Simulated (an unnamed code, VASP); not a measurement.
Two plane-wave programs on NaHF2

INCAR

```
ALGO     = Normal         # electronic algorithm
EDIFF    = 1E-7           # SCF threshold, eV
ENCUT    = 520            # plane-wave cutoff, eV
GGA      = PE             # functional
ISIF     = 2              # what is computed and relaxed
ISMEAR   = -1             # smearing method
LASPH    = T              # aspherical terms in the spheres
LCHARG   = F              # write CHGCAR
LREAL    = F              # projectors in reciprocal space
LWAVE    = F              # write WAVECAR
NBANDS   = 19             # bands
NELM     = 60             # most SCF steps
PREC     = Accurate       # precision mode
SIGMA    = 0.05           # smearing width, eV
```

KPOINTS

```
k-points
0
Gamma
  9 9 9
```

Contents of POSCAR:

```
NaHF2
1.0
    1.7598578844      1.0160544233      4.6436472675
   -1.7598578844      1.0160544233      4.6436472675
    0.0000000000     -2.0321088467      4.6436472675
Na F H
1 2 1
Direct
    0.0000000000      0.0000000000      0.0000000000
    0.5824000000      0.5824000000      0.5824000000
    0.4176000000      0.4176000000      0.4176000000
    0.5000000000      0.5000000000      0.5000000000
```

Contents of input.yaml:

```yaml
crystal:
  lattice:
    - [1.7598578844, 1.0160544233, 4.6436472675]
    - [-1.7598578844, 1.0160544233, 4.6436472675]
    - [0.0, -2.0321088467, 4.6436472675]
  atoms:
    - { symbol: Na, position: [0.0, 0.0, 0.0] }
    - { symbol: F, position: [0.5824, 0.5824, 0.5824] }
    - { symbol: F, position: [0.4176, 0.4176, 0.4176] }
    - { symbol: H, position: [0.5, 0.5, 0.5] }
hamiltonian:
  xc: pbe
  pseudopotentials: { kind: paw }
kpoints:
  mp_grid: { grid: [9, 9, 9] }
scf:
  occupations: { method: fermi_dirac, width: 0.05 }
output:
  forces: true
  stress: true
  eigenvalues: true
```

Change from the starting cell: volume scaled by 1.04.

Alike in both runs: task single point; functional PBE; k mesh 9 × 9 × 9; occupations fermi-dirac, width 0.05 eV; no spin polarisation.

|  | VASP | unnamed code |
| --- | --- | --- |
| version | VASP 6.6.1 | unnamed code |
| potentials or method | VASP PAW PBE potentials, release 64 (Na_pv, F, H) | unnamed-code PAW |
| plane-wave cutoff (eV) | 520 | 420 |
| valence electrons in the cell | 22 | 24 |

|  | VASP | unnamed code | unnamed code less VASP |
| --- | --- | --- | --- |
| gap on the k mesh at the Fermi level (eV) | 6.81 | 6.82 | +0.019 |
| least direct gap on the mesh (eV) | 6.98 | 6.99 | +0.011 |
| pressure (GPa) | -0.1 | 0.0 | +0.09 |
| largest component of the traceless stress (GPa) | 0.09 | 0.31 | +0.226 |
| rms of the force components (eV/Å) | 0.019 | 0.008 | -0.0113 |

Atom by atom the forces differ by 0.027 eV/Å (rms over components). The two sets of potentials don't hold the same shells in valence.

Caveats: an odd mesh through Γ misses points on the zone boundary, where band edges often lie (VASP); odd divisions of the mesh miss points on the zone boundary, where band edges often lie, so the gap on the mesh can be too wide (unnamed code); the pressure holds a Pulay correction of +0.5 GPa for the finite cutoff (unnamed code).

Run times:

|  | VASP | unnamed code |
| --- | --- | --- |
| wall time | not given | 2 s |
| run on | 1 core | 2 threads |
| processor | Intel Xeon Platinum 8488C (Sapphire Rapids) | Intel Xeon at 2.7 GHz |
| launch command | `mpirun -np 1 vasp_std > vasp.out` | `dft run input.yaml --threads 2 --pin off --max-ram 5120MiB --backend cpu --events-out ev --progress --plain --runs-dir out` |

Each run was timed once on a shared host, so it is rough. A run may also have computed things that aren't shown. The unnamed code was a development build.
